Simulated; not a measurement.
# LuHg: what the functional changes

How much do pressure and electronic structure of LuHg hang on the functional? The cell is held and solved under LDA, PBEsol, r²SCAN.

Method: DFT, scalar-relativistic, functionals as named in each step.

## Step 1: Starting point

Symmetry: Pm-3m, No. 221, cubic system. Conventional cell: a = 3.607 Å, b = 3.607 Å, c = 3.607 Å, α = 90.00°, β = 90.00°, γ = 90.00°. Lu (site symmetry m-3m) is surrounded by 8 Hg at 3.12 Å. Hg (site symmetry m-3m) has 8 Lu at 3.12 Å as nearest neighbours.

Coordinates:

```cif
data_structure
_symmetry_space_group_name_H-M 'Pm-3m'
_symmetry_Int_Tables_number 221
_cell_length_a 3.6070
_cell_length_b 3.6070
_cell_length_c 3.6070
_cell_angle_alpha 90.000
_cell_angle_beta 90.000
_cell_angle_gamma 90.000
_cell_volume 46.93
loop_
_atom_site_label
_atom_site_type_symbol
_atom_site_symmetry_multiplicity
_atom_site_Wyckoff_symbol
_atom_site_fract_x
_atom_site_fract_y
_atom_site_fract_z
_atom_site_occupancy
Lu1 Lu 1 b 0.50000 0.50000 0.50000 1
Hg1 Hg 1 a 0.00000 0.00000 0.00000 1
```

The file gives the conventional cell by its symmetry; the runs use the cell typed in the input.

Atoms are numbered in the order of the input: Lu1, Hg2.

## Step 2: LDA, LAPW

The input, input.yaml:

```yaml
crystal:
  lattice:
    - [3.607, 0.0, 0.0]
    - [0.0, 3.607, 0.0]
    - [0.0, 0.0, 3.607]
  atoms:
    - { symbol: Lu, position: [0.5, 0.5, 0.5] }
    - { symbol: Hg, position: [0.0, 0.0, 0.0] }
kpoints:
  mp_grid: { grid: [10, 10, 10] }
  band_path:
    path:
      - [0.0, 0.0, 0.0]
      - [0.0, 0.5, 0.0]
      - [0.5, 0.5, 0.0]
      - [0.0, 0.0, 0.0]
      - [0.5, 0.5, 0.5]
      - [0.0, 0.5, 0.0]
      - [0.5, 0.5, 0.5]
      - [0.5, 0.5, 0.0]
    npoints: 5
scf:
  occupations: { method: fermi_dirac, width: 0.05 }
hamiltonian:
  xc: lda
  pseudopotentials: { kind: all_electron, lapw: { basis_error: 0.00025 } }
output:
  forces: true
  stress: true
  eigenvalues: true
```

Run with:

```
$ dft run input.yaml --threads 1 --pin off --max-ram 2048MiB --backend cpu --events-out ev --progress --plain --runs-dir out
```

Standard output, shortened:

```text
LAPW: plane waves up to 8.048 Å⁻¹, error target 2.5e-4 eV per atom; small_component_spin mean_spin; Lu in spheres of 1.586 Å, 35 of its electrons in bands, Dirac shells []; Hg in spheres of 1.538 Å, 44 of its electrons in bands, Dirac shells []
[...]
Pseudopotentials: kind: all_electron
Pseudopotential: Lu, LAPW, valence charge 35, Koelling and Harmon's equation, gaussian nucleus
Pseudopotential: Hg, LAPW, valence charge 44, Koelling and Harmon's equation, gaussian nucleus
Functional definition: SPW92
[...]
Crystal: 2 atoms, lattice volume = 46.929 Å³
Basis set: ecut = 246.79433724412715 eV, 437 PW (Γ), exchange–correlation at level 2
Bands: 48, of which v1, the nominal top of the filled ones, is band 40 counted from 1 (39 counted from 0)
Symmetry: 48 space group operations
Space group: Pm-3m (ITA 221), of the structure as read, at distance tolerance 3.6e-5 Å
k-points: 56 of 1000
[...]
SCF iter   1: F=—  HF=-929544.293909 eV  |F-HF|=—  |Δ(HF+E_count)|=         —  Δρ=1.63e-2  dr2=9.30e-2  ethr=1.18e-4  ⟨swp⟩=3.0  Hψ=16494  notcnv=0
[...]
the basis was enlarged: its passes take 232.8 KiB over the memory plan, 1 of 1 planned eigensolver slots
[...]
SCF iter  12: F=-929543.920204 eV  HF=-929543.920204 eV  |F-HF|=2.21e-9  |Δ(HF+E_count)|=   3.50e-8  Δρ=3.02e-6  dr2=4.02e-9  ethr=1.41e-10  ⟨swp⟩=2.0  Hψ=7907  notcnv=0
[...]
NSCF: frozen V_eff on 36 k-points
SCF converged after 12 iterations
Free energy (F): -929543.920204 eV
[...]
E sigma→0 (E₀):  -929543.914432 eV
Entropy (-TS):   -0.011544 eV (-5.772 meV/atom)
Fermi energy:    18.873827 eV
[...]
--- Forces (eV/Å), atoms counted from 1 ---
  atom   1  Lu     0.00000000     0.00000000     0.00000000
  atom   2  Hg    -0.00000000     0.00000000     0.00000000
[...]
--- Stress (GPa, compression-positive) ---
       -4.171355       0.000000       0.000000
        0.000000      -4.171355       0.000000
        0.000000       0.000000      -4.171355
  P = ⅓ Tr σ = -4.1714 GPa (-41.714 kbar)
--- Band table (eV; the first three rows and the last of 56) ---
[...]
```

Run time: 69 s. Hardware: 1 thread of Intel Xeon Platinum 8259CL at 2.50GHz (Skylake/Cascade Lake), shared host; peak memory 0.54 GiB.

In short: pressure -4.17 GPa; no gap.

## Step 3: LDA, PAW

Edit input.yaml of step 2 so:

```diff
@@ -25,3 +25,3 @@
   xc: lda
-  pseudopotentials: { kind: all_electron, lapw: { basis_error: 0.00025 } }
+  pseudopotentials: { kind: paw }
 output:
@@ -30 +30,2 @@
   eigenvalues: true
+  efg: { contact_densities: true }
```

Run with:

```
$ dft run input.yaml --threads 1 --pin off --max-ram 2048MiB --backend cpu --events-out ev --progress --plain --runs-dir out
```

Standard output, shortened:

```text
Lu, Hg: output.efg is read without spin–orbit coupling, which moves field gradients at and beside such atoms by some per cent and up to a factor of two; PAW files take it under magnetization.noncollinear and magnetization.spin_orbit
[...]
Pseudopotentials: kind: paw
Pseudopotential: Lu, paw, valence charge 25, recommended cutoff 420 eV (normal)
Pseudopotential: Hg, paw, valence charge 20, recommended cutoff 420 eV (normal)
[... 1 set-up line as earlier in the session ...]
[...]
Crystal: 2 atoms, lattice volume = 46.929 Å³
Basis set: ecut = 420 eV, 925 PW (Γ)
Bands: 27, of which v1, the nominal top of the filled ones, is band 23 counted from 1 (22 counted from 0)
[... 2 set-up lines as earlier in the session ...]
k-points: 56 of 1000
[...]
Free energy (F): -28016.527232 eV
[...]
E sigma→0 (E₀):  -28016.521456 eV
Entropy (-TS):   -0.011553 eV (-5.776 meV/atom)
Fermi energy:    16.504280 eV
[...]
--- Forces (eV/Å), atoms counted from 1 ---
  atom   1  Lu     0.00000000     0.00000000    -0.00000000
  atom   2  Hg    -0.00000000     0.00000000     0.00000000
[...]
--- Stress (GPa, compression-positive) ---
       -4.172726       0.000000       0.000000
       -0.000000      -4.172726      -0.000000
        0.000000      -0.000000      -4.172726
  P = ⅓ Tr σ = -4.1727 GPa (-41.727 kbar)
--- PAW observables at the nuclei: V_zz in 10²¹ V/m², potentials from the cell's mean, atoms counted from 1 ---
  atom   1  Lu V_zz =    +0.000000   η = 0.0000   by run symmetry: forbidden
            electrostatic potential = -13872.940558 V   contact ρ = 6938634.407015 e/Å³
  atom   2  Hg V_zz =    +0.000000   η = 0.0000   by run symmetry: forbidden
            electrostatic potential = -16796.269853 V   contact ρ = 14075666.177541 e/Å³
--- Band table (eV; the first three rows and the last of 56) ---
[... band rows left out ...]
[...]
```

Wall time 14 s (1 thread of Intel Xeon Platinum 8259CL at 2.50GHz (Skylake/Cascade Lake), shared host); peak memory 0.51 GiB.

Result: pressure -4.17 GPa; no gap.

## Step 4: PBEsol, LAPW

Edit input.yaml of step 3 so:

```diff
@@ -24,4 +24,4 @@
 hamiltonian:
-  xc: lda
-  pseudopotentials: { kind: paw }
+  xc: pbesol
+  pseudopotentials: { kind: all_electron, lapw: { basis_error: 0.00025 } }
 output:
@@ -30,2 +30 @@
   eigenvalues: true
-  efg: { contact_densities: true }
```

Run with:

```
$ dft run input.yaml --threads 1 --pin off --max-ram 2048MiB --backend cpu --events-out ev --progress --plain --runs-dir out
```

Standard output, shortened:

```text
LAPW: plane waves up to 8.049 Å⁻¹, error target 2.5e-4 eV per atom; small_component_spin mean_spin; Lu in spheres of 1.586 Å, 35 of its electrons in bands, Dirac shells []; Hg in spheres of 1.538 Å, 44 of its electrons in bands, Dirac shells []
[...]
[... 3 set-up lines as earlier in the session ...]
Functional definition: PBEsol
[...]
Crystal: 2 atoms, lattice volume = 46.929 Å³
Basis set: ecut = 246.80845966013706 eV, 437 PW (Γ), exchange–correlation at level 2
Bands: 48, of which v1, the nominal top of the filled ones, is band 40 counted from 1 (39 counted from 0)
[... 2 set-up lines as earlier in the session ...]
k-points: 56 of 1000
[...]
the basis was enlarged: its passes take 305.7 KiB over the memory plan, 1 of 1 planned eigensolver slots
[...]
SCF iter  12: F=-929807.643450 eV  HF=-929807.643450 eV  |F-HF|=2.33e-9  |Δ(HF+E_count)|=   3.55e-8  Δρ=3.25e-6  dr2=5.83e-9  ethr=1.61e-10  ⟨swp⟩=2.0  Hψ=7904  notcnv=0
[...]
NSCF: frozen V_eff on 36 k-points
SCF converged after 12 iterations
Free energy (F): -929807.643450 eV
[...]
E sigma→0 (E₀):  -929807.638101 eV
Entropy (-TS):   -0.010698 eV (-5.349 meV/atom)
Fermi energy:    19.070211 eV
[...]
--- Forces (eV/Å), atoms counted from 1 ---
  atom   1  Lu     0.00000000     0.00000000     0.00000000
  atom   2  Hg     0.00000000     0.00000000     0.00000000
[...]
--- Stress (GPa, compression-positive) ---
       -1.109042       0.000000       0.000000
        0.000000      -1.109042      -0.000000
        0.000000      -0.000000      -1.109042
  P = ⅓ Tr σ = -1.1090 GPa (-11.090 kbar)
--- Band table (eV; the first three rows and the last of 56) ---
[...]
```

It took 55 s on 1 thread of Intel Xeon Platinum 8259CL at 2.50GHz (Skylake/Cascade Lake), shared host; peak memory 0.55 GiB.

Read from it: pressure -1.11 GPa; no gap.

## Step 5: PBEsol, PAW

Edit input.yaml of step 4 so:

```diff
@@ -25,3 +25,3 @@
   xc: pbesol
-  pseudopotentials: { kind: all_electron, lapw: { basis_error: 0.00025 } }
+  pseudopotentials: { kind: paw }
 output:
@@ -30 +30,2 @@
   eigenvalues: true
+  efg: { contact_densities: true }
```

Run with:

```
$ dft run input.yaml --threads 1 --pin off --max-ram 2048MiB --backend cpu --events-out ev --progress --plain --runs-dir out
```

Standard output, shortened:

```text
Lu, Hg: output.efg is read without spin–orbit coupling, which moves field gradients at and beside such atoms by some per cent and up to a factor of two; PAW files take it under magnetization.noncollinear and magnetization.spin_orbit
[...]
[... 4 set-up lines as earlier in the session ...]
[...]
Crystal: 2 atoms, lattice volume = 46.929 Å³
Basis set: ecut = 420 eV, 925 PW (Γ), exchange–correlation on 50×50×50 points (8 copies of the dense FFT grid, shifted against one another)
Bands: 27, of which v1, the nominal top of the filled ones, is band 23 counted from 1 (22 counted from 0)
[... 2 set-up lines as earlier in the session ...]
k-points: 56 of 1000
[...]
Free energy (F): -28280.571413 eV
[...]
E sigma→0 (E₀):  -28280.566062 eV
Entropy (-TS):   -0.010701 eV (-5.350 meV/atom)
Fermi energy:    16.702243 eV
[...]
--- Forces (eV/Å), atoms counted from 1 ---
  atom   1  Lu     0.00000000     0.00000000     0.00000000
  atom   2  Hg    -0.00000000     0.00000000    -0.00000000
[...]
--- Stress (GPa, compression-positive) ---
       -1.117573       0.000000       0.000000
       -0.000000      -1.117573      -0.000000
        0.000000       0.000000      -1.117573
  P = ⅓ Tr σ = -1.1176 GPa (-11.176 kbar)
--- PAW observables at the nuclei: V_zz in 10²¹ V/m², potentials from the cell's mean, atoms counted from 1 ---
  atom   1  Lu V_zz =    +0.000000   η = 0.0000   by run symmetry: forbidden
            electrostatic potential = -13872.738812 V   contact ρ = 6956055.351476 e/Å³
  atom   2  Hg V_zz =    +0.000000   η = 0.0000   by run symmetry: forbidden
            electrostatic potential = -16796.174999 V   contact ρ = 14111850.196929 e/Å³
--- Band table (eV; the first three rows and the last of 56) ---
[... band rows left out ...]
[...]
```

Wall time 10 s (1 thread of Intel Xeon Platinum 8259CL at 2.50GHz (Skylake/Cascade Lake), shared host); peak memory 0.5 GiB.

In short: pressure -1.12 GPa; no gap.

## Step 6: r²SCAN, LAPW

Edit input.yaml of step 5 so:

```diff
@@ -24,4 +24,4 @@
 hamiltonian:
-  xc: pbesol
-  pseudopotentials: { kind: paw }
+  xc: r2scan
+  pseudopotentials: { kind: all_electron, lapw: { basis_error: 0.00025 } }
 output:
@@ -30,2 +30 @@
   eigenvalues: true
-  efg: { contact_densities: true }
```

Run with:

```
$ dft run input.yaml --threads 1 --pin off --max-ram 2048MiB --backend cpu --events-out ev --progress --plain --runs-dir out
```

Standard output, shortened:

```text
LAPW: plane waves up to 8.049 Å⁻¹, error target 2.5e-4 eV per atom; small_component_spin mean_spin; Lu in spheres of 1.586 Å, 35 of its electrons in bands, Dirac shells []; Hg in spheres of 1.537 Å, 44 of its electrons in bands, Dirac shells []
[...]
[... 3 set-up lines as earlier in the session ...]
Functional definition: r2SCAN
[...]
Crystal: 2 atoms, lattice volume = 46.929 Å³
Basis set: ecut = 246.81255030830587 eV, 437 PW (Γ), exchange–correlation at level 3
Bands: 48, of which v1, the nominal top of the filled ones, is band 40 counted from 1 (39 counted from 0)
[... 2 set-up lines as earlier in the session ...]
k-points: 56 of 1000
[...]
the basis was enlarged: its passes take 8.1 MiB over the memory plan, 1 of 1 planned eigensolver slots
[...]
SCF iter  12: F=-930179.169619 eV  HF=-930179.169619 eV  |F-HF|=6.98e-9  |Δ(HF+E_count)|=   5.33e-8  Δρ=3.83e-6  dr2=6.50e-9  dr2_τ=1.82e-8  ethr=1.24e-10  ⟨swp⟩=3.0  Hψ=8052  notcnv=0
[...]
NSCF: frozen V_eff on 36 k-points
SCF converged after 12 iterations
Free energy (F): -930179.169619 eV
[...]
E sigma→0 (E₀):  -930179.165337 eV
Entropy (-TS):   -0.008563 eV (-4.281 meV/atom)
Fermi energy:    19.224103 eV
[...]
--- Forces (eV/Å), atoms counted from 1 ---
  atom   1  Lu    -0.00000000     0.00000000    -0.00000000
  atom   2  Hg     0.00000000     0.00000000     0.00000000
[...]
--- Stress (GPa, compression-positive) ---
        0.790132       0.000000       0.000000
        0.000000       0.790132       0.000000
        0.000000       0.000000       0.790132
  P = ⅓ Tr σ = 0.7901 GPa (7.901 kbar)
--- Band table (eV; the first three rows and the last of 56) ---
[...]
```

Wall time 60 s (1 thread of Intel Xeon Platinum 8259CL at 2.50GHz (Skylake/Cascade Lake), shared host); peak memory 0.67 GiB.

This run gives: pressure 0.79 GPa; no gap.

## Step 7: r²SCAN, PAW

Edit input.yaml of step 6 so:

```diff
@@ -25,3 +25,3 @@
   xc: r2scan
-  pseudopotentials: { kind: all_electron, lapw: { basis_error: 0.00025 } }
+  pseudopotentials: { kind: paw }
 output:
@@ -30 +30,2 @@
   eigenvalues: true
+  efg: { contact_densities: true }
```

Run with:

```
$ dft run input.yaml --threads 1 --pin off --max-ram 2048MiB --backend cpu --events-out ev --progress --plain --runs-dir out
```

Standard output, shortened:

```text
Lu, Hg: output.efg is read without spin–orbit coupling, which moves field gradients at and beside such atoms by some per cent and up to a factor of two; PAW files take it under magnetization.noncollinear and magnetization.spin_orbit
[...]
[... 1 set-up line as earlier in the session ...]
Pseudopotential: Lu, paw, valence charge 25, recommended cutoff 500 eV (meta_gga)
Pseudopotential: Hg, paw, valence charge 20, recommended cutoff 500 eV (meta_gga)
[... 1 set-up line as earlier in the session ...]
[...]
Crystal: 2 atoms, lattice volume = 46.929 Å³
Basis set: ecut = 500 eV, 1213 PW (Γ), exchange–correlation on 108×108×108 points (64 copies of the dense FFT grid, shifted against one another)
Bands: 27, of which v1, the nominal top of the filled ones, is band 23 counted from 1 (22 counted from 0)
[... 2 set-up lines as earlier in the session ...]
[...]
Free energy (F): -28572.574561 eV
[...]
E sigma→0 (E₀):  -28572.570276 eV
Entropy (-TS):   -0.008572 eV (-4.286 meV/atom)
Fermi energy:    16.865987 eV
[...]
--- Forces (eV/Å), atoms counted from 1 ---
  atom   1  Lu     0.00000000     0.00000000     0.00000000
  atom   2  Hg    -0.00000000    -0.00000000    -0.00000000
[...]
--- Stress (GPa, compression-positive) ---
        0.812721      -0.000000       0.000000
       -0.000000       0.812721       0.000000
        0.000000      -0.000000       0.812721
  P = ⅓ Tr σ = 0.8127 GPa (8.127 kbar)
--- PAW observables at the nuclei: V_zz in 10²¹ V/m², potentials from the cell's mean, atoms counted from 1 ---
  atom   1  Lu V_zz =    +0.000000   η = 0.0000   by run symmetry: forbidden
            electrostatic potential = -13873.621212 V   contact ρ = 6961583.088926 e/Å³
  atom   2  Hg V_zz =    +0.000000   η = 0.0000   by run symmetry: forbidden
            electrostatic potential = -16796.301389 V   contact ρ = 14123425.862066 e/Å³
--- Band table (eV; the first three rows and the last of 56) ---
[... band rows left out ...]
[...]
```

It took 27 s on 1 thread of Intel Xeon Platinum 8259CL at 2.50GHz (Skylake/Cascade Lake), shared host; peak memory 0.59 GiB.

Read from it: pressure 0.81 GPa; no gap.

## Step 8: Functionals side by side

```
         run  pressure (GPa)  SCF cycles, all passes  time
   LDA, LAPW           -4.17                      12  69 s
    LDA, PAW           -4.17                       8  14 s
PBEsol, LAPW           -1.11                      12  55 s
 PBEsol, PAW           -1.12                       6  10 s
r²SCAN, LAPW            0.79                      12  60 s
 r²SCAN, PAW            0.81                       8  27 s
```

## Step 9: Outcome

| quantity | value |
| --- | --- |
| pressure, LDA (LAPW) | -4.17 GPa |
| pressure, PBEsol (LAPW) | -1.11 GPa |
| pressure, r²SCAN (LAPW) | 0.79 GPa |

LAPW pressures run LDA (-4.2 GPa) < PBEsol (-1.1 GPa) < r²SCAN (0.8 GPa); a lower pressure means a smaller equilibrium volume. Over the pairs set side by side here (LDA, PBEsol, r²SCAN), PAW stays within 0.02 GPa of LAPW. Spin-orbit coupling is left out, though the cell holds Hg; in elements this heavy it can shift bands and gaps by tenths of an eV.
